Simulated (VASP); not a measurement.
# InP (F-43m) in VASP: a series of runs

InP is run at these levels: r2SCAN; tasks: single point.

Program: VASP 6.6.1. These are calculated values, not measurements. Logs are shortened: lines on timing, memory, paths and dates and some standing lists are left out, and cuts for length are marked.

**The experiment to reproduce.**

A printed reference work, data compilation reports, for a bulk crystal of InP at 1.6 K: band gap 1.4236 eV (direct).

How close the calculation comes is told below.

## 1. The cell of the first run

The structure is cubic, space group F-43m (No. 216). Conventional cell: a = 5.861 Å, b = 5.861 Å, c = 5.861 Å, α = 90.00°, β = 90.00°, γ = 90.00°. In (site symmetry -43m) has 4 P at 2.54 Å within 3.3 Å. Within 3.3 Å of P (site symmetry -43m) lie 4 In at 2.54 Å.

## 2. Single point, r2SCAN

File POSCAR:

```
InP
1.0
    0.0000000000      2.9305000000      2.9305000000
    2.9305000000      0.0000000000      2.9305000000
    2.9305000000      2.9305000000      0.0000000000
In P
1 1
Direct
    0.0000000000      0.0000000000      0.0000000000
    0.7500000000      0.7500000000      0.7500000000
```

File INCAR.step1:

```
  ALGO = Normal
  EDIFF = 1E-4
  ENCUT = 520
  GGA = PE
  ISMEAR = 0
  LASPH = True
  LCHARG = False
  LREAL = False
  LWAVE = True
  NBANDS = 16
  NELM = 80
  PREC = Accurate
  SIGMA = 0.05
```

File INCAR.step2:

```
  ALGO = Normal
  EDIFF = 1E-6
  ENCUT = 520
  ISIF = 2
  ISMEAR = 0
  ISTART = 1
  LASPH = True
  LCHARG = True
  LELF = True
  LMIXTAU = True
  LREAL = False
  LVHAR = True
  LWAVE = False
  METAGGA = R2SCAN
  NBANDS = 16
  NELM = 80
  PREC = Accurate
  SIGMA = 0.05
```

File KPOINTS:

```
k-points
0
Gamma
  8 8 8
```

Potentials or basis: VASP PAW PBE potentials, release 64 (In_d, P).

Started as:

```bash
$ cat potpaw_PBE.64/In_d/POTCAR potpaw_PBE.64/P/POTCAR > POTCAR
$ cp INCAR.step1 INCAR
$ mpirun -np 1 vasp_std > vasp.out
$ cp INCAR.step2 INCAR
$ mpirun -np 1 vasp_std > vasp.out
```

OUTCAR:

```text
EDIFF = 1E-6
   ENCUT = 520
   ISIF = 2
   ISMEAR = 0
   ISTART = 1
   LASPH = True
   LREAL = False
   METAGGA = R2SCAN
   NELM = 80
   PREC = Accurate

 ion  position               nearest neighbor table
   1  0.000  0.000  0.000-   2 2.54   2 2.54   2 2.54   2 2.54
   2  0.750  0.750  0.750-   1 2.54   1 2.54   1 2.54   1 2.54

  LATTYP: Found a face centered cubic cell.
 ALAT       =     5.8610000000

  Lattice vectors:

 A1 = (   0.0000000000,   2.9305000000,   2.9305000000)
 A2 = (   2.9305000000,   0.0000000000,   2.9305000000)
 A3 = (   2.9305000000,   2.9305000000,   0.0000000000)

Analysis of symmetry for initial positions (statically):
=====================================================================
 Subroutine PRICEL returns:
 Original cell was already a primitive cell.

 Routine SETGRP: Setting up the symmetry group for a
 face centered cubic supercell.

 Subroutine GETGRP returns: Found 24 space group operations
 (whereof 24 operations were pure point group operations)
 out of a pool of 48 trial point group operations.

The static configuration has the point symmetry T_d .

Analysis of symmetry for dynamics (positions and initial velocities):
=====================================================================
 Subroutine PRICEL returns:
 Original cell was already a primitive cell.

 Routine SETGRP: Setting up the symmetry group for a
 face centered cubic supercell.

 Subroutine GETGRP returns: Found 24 space group operations
 (whereof 24 operations were pure point group operations)
 out of a pool of 48 trial point group operations.

The dynamic configuration has the point symmetry T_d .

 Subroutine INISYM returns: Found 24 space group operations
 (whereof 24 operations are pure point group operations),
 and found     1 'primitive' translations

----------------------------------------------------------------------------------------

                                     Primitive cell

  volume of cell :      50.3333

  direct lattice vectors                    reciprocal lattice vectors
     0.000000000  2.930500000  2.930500000    -0.170619348  0.170619348  0.170619348
     2.930500000  0.000000000  2.930500000     0.170619348 -0.170619348  0.170619348
     2.930500000  2.930500000  0.000000000     0.170619348  0.170619348 -0.170619348

  length of vectors
     4.144352845  4.144352845  4.144352845     0.295521380  0.295521380  0.295521380

  position of ions in fractional coordinates (direct lattice)
     0.000000000  0.000000000  0.000000000
     0.750000000  0.750000000  0.750000000

  ion indices of the primitive-cell ions
   primitive index   ion index
                 1           1
                 2           2

----------------------------------------------------------------------------------------

 KPOINTS: k-points

Automatic generation of k-mesh.
 Grid dimensions read from file:
 generate k-points for:    8    8    8

 Generating k-lattice:

  Cartesian coordinates                     Fractional coordinates (reciprocal lattice)
    -0.021327419  0.021327419  0.021327419     0.125000000  0.000000000  0.000000000
     0.021327419 -0.021327419  0.021327419     0.000000000  0.125000000  0.000000000
     0.021327419  0.021327419 -0.021327419     0.000000000  0.000000000  0.125000000

  Length of vectors
     0.036940172  0.036940172  0.036940172

  Shift w.r.t. Gamma in fractional coordinates (k-lattice)
     0.000000000  0.000000000  0.000000000

 Subroutine IBZKPT returns following result:
 ===========================================

 Found     29 irreducible k-points:

 Following reciprocal coordinates:
            Coordinates               Weight
  0.000000  0.000000  0.000000      1.000000
  0.125000  0.000000  0.000000      8.000000
  0.250000  0.000000  0.000000      8.000000
  0.375000  0.000000  0.000000      8.000000
  0.500000  0.000000  0.000000      4.000000
  0.125000  0.125000  0.000000      6.000000
[... 16 lines left out ...]
  0.500000  0.250000  0.125000     48.000000
 -0.375000  0.250000  0.125000     24.000000
 [... further k-points ...]
   k-points           NKPTS =     29   k-points in BZ     NKDIM =     29   number of bands    NBANDS=     16
   number of dos      NEDOS =    301   number of ions     NIONS =      2
   total plane-waves  NPLWV =  32768
   dimension x,y,z NGX =    32 NGY =   32 NGZ =   32
   dimension x,y,z NGXF=    64 NGYF=   64 NGZF=   64
   ions per type =               1   1
   NGX,Y,Z   is equivalent  to a cutoff of  12.84, 12.84, 12.84 a.u.
   NGXF,Y,Z  is equivalent  to a cutoff of  25.67, 25.67, 25.67 a.u.
 SYSTEM =  unknown system
   PREC   = accura    normal or accurate (medium, high low for compatibility)
   ISTART =      1    job   : 0-new  1-cont  2-samecut
   ICHARG =      0    charge: 1-file 2-atom 10-const
   ISPIN  =      1    spin polarized calculation?
   LNONCOLLINEAR =      F non collinear calculations
   LSORBIT =      F    spin-orbit coupling
   LASPH  =      T    aspherical Exc in radial PAW
   ENCUT  =  520.0 eV  38.22 Ry    6.18 a.u.   7.71  7.71  7.71*2*pi/ulx,y,z
   NELM   =     80;   NELMIN=  2; NELMDL=  0     # of ELM steps
   EDIFF  = 0.1E-05   stopping-criterion for ELM
   LREAL  =      F    real-space projection
   EDIFFG = 0.1E-04   stopping-criterion for IOM
   NSW    =      0    number of steps for IOM
   IBRION =     -1    ionic relax: 0-MD 1-quasi-New 2-CG
   NFREE  =      0    steps in history (QN), initial steepest desc. (CG)
   ISIF   =      2    stress and relaxation
   ISYM   =      2    0-nonsym 1-usesym 2-fastsym
   POTIM  = 0.5000    time-step for ionic-motion
   TEBEG  =    0.0;   TEEND  =   0.0 temperature during run
   PSTRESS=    0.0 pullay stress
   NELECT =      18.0000    total number of electrons
   NUPDOWN=      -1.0000    fix difference up-down
   EMIN   =  10.00;   EMAX   =-10.00  energy-range for DOS
   EFERMI =   0.00;   METHOD = LEGACY
   ISMEAR =     0;   SIGMA  =   0.05  broadening in eV -4-tet -1-fermi 0-gaus
   EFERMI_NEDOS =   21; number of points for ismear=-14 and -15
   IALGO  =     38    algorithm
   IMIX   =      4    mixing-type and parameters
     AMIX     =   0.40;   BMIX     =  1.00
     AMIX_MAG =   1.60;   BMIX_MAG =  1.00
  volume/ion in A,a.u.               =      25.17       169.83
  Fermi-wavevector in a.u.,A,eV,Ry     =   1.162021  2.195901 18.371846  1.350293
  Thomas-Fermi vector in A             =   2.298587
   LORBIT       =      0    0 simple, 1 ext, 2 COOP (PROOUT), +10 PAW based schemes
   METAGGA = R2SCAN    functional components
   LHFCALC =     F    Hartree Fock is set to
   AEXX    =    0.0000 exact exchange contribution
   IVDW    =     0    specifies the selected vdW correction
   LEPSILON=     F    determine dielectric tensor
   LRPA    =     F    only Hartree local field effects (RPA)
 non-spin polarized calculation
 Gauss-broadening in eV      SIGMA  =   0.05
  energy-cutoff  :      520.00
  volume of cell :       50.33
 maximum number of plane-waves:      1380
   NGX = 15   NGY = 15   NGZ = 15

 number of electron      18.0000005 magnetization

 Free energy of the ion-electron system (eV)
  ---------------------------------------------------
  ext. energy  EPLUGINS =         0.00000000
  ---------------------------------------------------
  free energy    TOTEN  =       -32.29165377 eV

  energy without entropy =      -32.29165377  energy(sigma->0) =      -32.29165377

 E-fermi :   5.2382     XC(G=0):  -9.8817

 val. band max:        5.0119846220   @ k =   0.0000   0.0000   0.0000
 cond. band min:       6.1812842083   @ k =   0.0000   0.0000   0.0000
 fundamental gap:      1.1692995863
 Fermi energy:         5.2381740351

 k-point     1 :       0.0000    0.0000    0.0000
  band No.  band energies     occupation
      1      -9.6434      2.00000
      2      -9.6434      2.00000
      3      -9.6434      2.00000
      4      -9.4640      2.00000
      5      -9.4640      2.00000
      6      -6.9884      2.00000
[... 8 lines left out ...]
     15      14.9340      0.00000
     16      14.9340      0.00000

 k-point     2 :       0.1250    0.0000    0.0000
  band No.  band energies     occupation
      1      -9.6653      2.00000
      2      -9.6353      2.00000
      3      -9.6353      2.00000
      4      -9.4639      2.00000
      5      -9.4639      2.00000
      6      -6.7996      2.00000
[... 8 lines left out ...]
     15      14.2791      0.00000
     16      14.9361      0.00000

 k-point     3 :       0.2500    0.0000    0.0000
  band No.  band energies     occupation
      1      -9.7148      2.00000
      2      -9.6177      2.00000
      3      -9.6177      2.00000
      4      -9.4613      2.00000
      5      -9.4613      2.00000
      6      -6.2748      2.00000
[... 8 lines left out ...]
     15      14.0594      0.00000
     16      14.6610      0.00000

 k-point     4 :       0.3750    0.0000    0.0000
  band No.  band energies     occupation
      1      -9.7604      2.00000
      2      -9.6038      2.00000
      3      -9.6038      2.00000
      4      -9.4547      2.00000
      5      -9.4547      2.00000
      6      -5.5767      2.00000
[... 8 lines left out ...]
     15      15.0586      0.00000
     16      15.0586      0.00000
[... 324 lines left out ...]
 k-point    22 :       0.3750    0.2500    0.1250
  band No.  band energies     occupation
      1      -9.7575      2.00000
      2      -9.5965      2.00000
      3      -9.5897      2.00000
      4      -9.4800      2.00000
      5      -9.4479      2.00000
      6      -5.8409      2.00000
[... 8 lines left out ...]
     15      15.7723      0.00000
     16      17.3069      0.00000

 k-point    23 :       0.5000    0.2500    0.1250
  band No.  band energies     occupation
      1      -9.7849      2.00000
      2      -9.5892      2.00000
      3      -9.5738      2.00000
      4      -9.4762      2.00000
      5      -9.4477      2.00000
      6      -5.2037      2.00000
[... 8 lines left out ...]
     15      16.4938      0.00000
     16      17.0261      0.00000

 k-point    24 :      -0.3750    0.2500    0.1250
  band No.  band energies     occupation
      1      -9.7950      2.00000
      2      -9.5879      2.00000
      3      -9.5680      2.00000
      4      -9.4703      2.00000
      5      -9.4505      2.00000
      6      -4.8510      2.00000
[... 8 lines left out ...]
     15      16.3046      0.00000
     16      16.9927      0.00000

 [... further k-points ...]

------------------------ aborting loop because EDIFF is reached ----------------------------------------

  FORCE on cell =-STRESS in cart. coord.  units (eV):
  Direction    XX          YY          ZZ          XY          YZ          ZX
  --------------------------------------------------------------------------------------
  -------------------------------------------------------------------------------------
  Total        0.4956156      0.4956156      0.4956156      0.0000000     -0.0000000      0.0000000
  in kB       15.7761267     15.7761267     15.7761267      0.0000000     -0.0000000      0.0000000
  external PRESSURE =      15.7761267 kB  Pullay stress =       0.0000000 kB

 VOLUME and BASIS-vectors are now :
 -----------------------------------------------------------------------------
  energy-cutoff  :      520.00
  volume of cell :       50.33
      direct lattice vectors                 reciprocal lattice vectors
     0.000000000  2.930500000  2.930500000    -0.170619348  0.170619348  0.170619348
     2.930500000  0.000000000  2.930500000     0.170619348 -0.170619348  0.170619348
     2.930500000  2.930500000  0.000000000     0.170619348  0.170619348 -0.170619348

 POSITION                                       TOTAL-FORCE (eV/Angst)
 -----------------------------------------------------------------------------------
      0.00000      0.00000      0.00000         0.000000      0.000000      0.000000
      4.39575      4.39575      4.39575        -0.000000     -0.000000     -0.000000
 -----------------------------------------------------------------------------------
    total drift:                                0.000002      0.000002      0.000002

  FREE ENERGIE OF THE ION-ELECTRON SYSTEM (eV)
  ---------------------------------------------------
  free  energy   TOTEN  =       -32.2916537708 eV

  energy  without entropy=      -32.2916537708  energy(sigma->0) =      -32.29165377
```

Run time: 55 s. Hardware: 1 thread of AMD EPYC 9R45 (Zen 5), shared host; peak memory 0.16 GiB.

What came out:

- Free energy: -32.2917 eV
- Pressure: 1.6 GPa
- Band gap on the k mesh: 1.17 eV, direct

Levels at points of the mesh, in eV from the valence-band top:
```csv
k point,band 6,band 7,band 8,band 9,band 10,band 11,band 12,band 13
"(0.00, 0.00, 0.00)",-12.00,0.00,0.00,0.00,1.17,4.44,4.44,4.44
"(0.50, 0.00, 0.00)",-10.19,-5.88,-1.01,-1.01,1.87,5.16,5.16,7.55
"(0.50, 0.50, 0.00)",-9.52,-5.88,-2.41,-2.41,2.01,2.55,9.89,10.32
```

Caveat: the PAW data sets were made with another functional, which shifts forces and pressure a little; spin-orbit coupling is left out, which moves the levels of the heavy elements.

## 3. Single point, r2SCAN

POSCAR is that of step 2.

File INCAR.step1:

```
SYSTEM = InP
PREC = Accurate ; ENCUT = 520
ISMEAR = 0 ; SIGMA = 0.05
LREAL = .FALSE. ; LASPH = .TRUE.
NELM = 100 ; NBANDS = 16
GGA = PE ; ALGO = Normal
EDIFF = 1E-4 ; LWAVE = .TRUE.
LCHARG = .FALSE.
```

File INCAR.step2:

```
SYSTEM = InP
PREC = Accurate ; ENCUT = 520
EDIFF = 1E-7 ; ISMEAR = 0
SIGMA = 0.05 ; LREAL = .FALSE.
LASPH = .TRUE. ; NELM = 100
ALGO = Normal ; ISIF = 2
LWAVE = .FALSE. ; LCHARG = .FALSE.
METAGGA = R2SCAN ; LMIXTAU = .TRUE.
NBANDS = 16 ; ISTART = 1
```

File KPOINTS:

```
Automatic mesh
0
G
  10 10 10
  0 0 0
```

Potentials or basis: VASP PAW PBE potentials, release 64 (In_d, P).

Started as:

```bash
$ cat potpaw_PBE.64/In_d/POTCAR potpaw_PBE.64/P/POTCAR > POTCAR
$ cp INCAR.step1 INCAR
$ mpirun -np 1 vasp_std > vasp.out
$ cp INCAR.step2 INCAR
$ mpirun -np 1 vasp_std > vasp.out
```

Wall time 1.7 min (1 thread of AMD EPYC 9R45 (Zen 5), shared host); peak memory 0.17 GiB.

It converged, with:

* Free energy: -32.2929 eV
* Pressure: 1.6 GPa
* Band gap on the k mesh: 1.17 eV, direct

Levels at points of the mesh, in eV from the valence-band top:
```tsv
k point	band 7	band 8	band 9	band 10	band 11	band 12
(0.00, 0.00, 0.00)	0.00	0.00	0.00	1.17	4.44	4.44
(0.50, 0.00, 0.00)	-5.88	-1.01	-1.01	1.87	5.16	5.16
(0.50, 0.50, 0.00)	-5.88	-2.41	-2.41	2.01	2.55	9.89
```

Caveat: the PAW data sets were made with another functional, which shifts forces and pressure a little; spin-orbit coupling is left out, which moves the levels of the heavy elements.

## 4. Single point, r2SCAN

File POSCAR:

```
InP
1.0
    2.9305000000     -2.9305000000      0.0000000000
    2.9305000000      0.0000000000     -2.9305000000
    5.8610000000      5.8610000000      5.8610000000
In P
3 3
Direct
    0.6666666667      0.6666666667      0.3333333333
    0.0000000000      0.0000000000      0.0000000000
    0.3333333333      0.3333333333      0.6666666667
    0.6666666667      0.6666666667      0.0833333333
    1.0000000000      1.0000000000      0.7500000000
    0.3333333333      0.3333333333      0.4166666667
```

File INCAR.step1:

```
SYSTEM = InP
PREC = Accurate
ENCUT = 520
ISMEAR = 0
SIGMA = 0.05
LREAL = .FALSE.
LASPH = .TRUE.
NELM = 60
NBANDS = 36
GGA = PE
ALGO = Normal
EDIFF = 1E-4
LWAVE = .TRUE.
LCHARG = .FALSE.
```

File INCAR.step2:

```
SYSTEM = InP
PREC = Accurate
ENCUT = 520
EDIFF = 1E-6
ISMEAR = 0
SIGMA = 0.05
LREAL = .FALSE.
LASPH = .TRUE.
NELM = 60
ALGO = Normal
ISIF = 2
LWAVE = .FALSE.
LCHARG = .TRUE.
METAGGA = R2SCAN
LMIXTAU = .TRUE.
LELF = .TRUE.
LVHAR = .TRUE.
NBANDS = 36
ISTART = 1
```

File KPOINTS:

```
regular mesh
0
G
  8 8 3
  0 0 0
```

Started as:

```bash
$ cat potpaw_PBE.64/In_d/POTCAR potpaw_PBE.64/P/POTCAR > POTCAR
$ cp INCAR.step1 INCAR
$ mpirun -np 1 vasp_std > vasp.out
$ cp INCAR.step2 INCAR
$ mpirun -np 1 vasp_std > vasp.out
```

It took 4.6 min on 1 thread of Intel Xeon 6975P-C (Granite Rapids), shared host; peak memory 0.35 GiB.

The run converged. Its results:

* Free energy: -96.8769 eV
* Pressure: 1.5 GPa
* Band gap on the k mesh: 1.17 eV

Levels at points of the mesh, in eV from the valence-band top:
```csv
k point,band 24,band 25,band 26,band 27,band 28,band 29,band 30,band 31
"(0.00, 0.00, 0.00)",-0.80,0.00,0.00,0.00,1.17,2.03,2.03,4.44
"(0.50, 0.00, 0.00)",-2.21,-2.21,-1.44,-1.44,2.01,2.55,2.94,2.94
```

Caveat: the PAW data sets were made with another functional, which shifts forces and pressure a little; spin-orbit coupling is left out, which moves the levels of the heavy elements. r2SCAN opens gaps a little over a GGA but as a rule still falls short of measured ones.

## 5. The runs side by side

```tsv
cell	k mesh	gap on the mesh (eV)	pressure (GPa)
a = 4.144 Å, angles 60.0°, 2 atoms	8 × 8 × 8	1.17	1.6
a = 4.144 Å, angles 60.0°, 2 atoms	10 × 10 × 10	1.17	1.6
a = 4.144, b = 4.144, c = 10.152 Å, angles 90.0, 90.0, 60.0°, 6 atoms	8 × 8 × 3	1.17	1.5
```

Alike in all rows: task single point; level r2SCAN; potentials or basis VASP PAW PBE potentials, release 64 (In_d, P); no spin polarisation; cutoff (eV) 520; smearing gaussian 0.05 eV.

Caveats: the PAW data sets were made with another functional, which shifts forces and pressure a little; spin-orbit coupling is left out, which moves the levels of the heavy elements.

Total energies depend on the potentials used, so only differences within one code and one set of settings carry meaning.

## 6. How close it comes

Step 2. Measured gap of InP: 1.4236 eV (direct; 1.6 K; a printed reference work, data compilation). This calculation gives 1.17 eV (-0.25 eV). Spin-orbit coupling on In is left out. The value is that of r2SCAN, without temperature or zero-point motion.

Step 3. Measured gap of InP: 1.4236 eV (direct; 1.6 K; a printed reference work, data compilation). This calculation gives 1.17 eV (-0.25 eV). Spin-orbit coupling on In is left out. The value is that of r2SCAN, without temperature or zero-point motion.
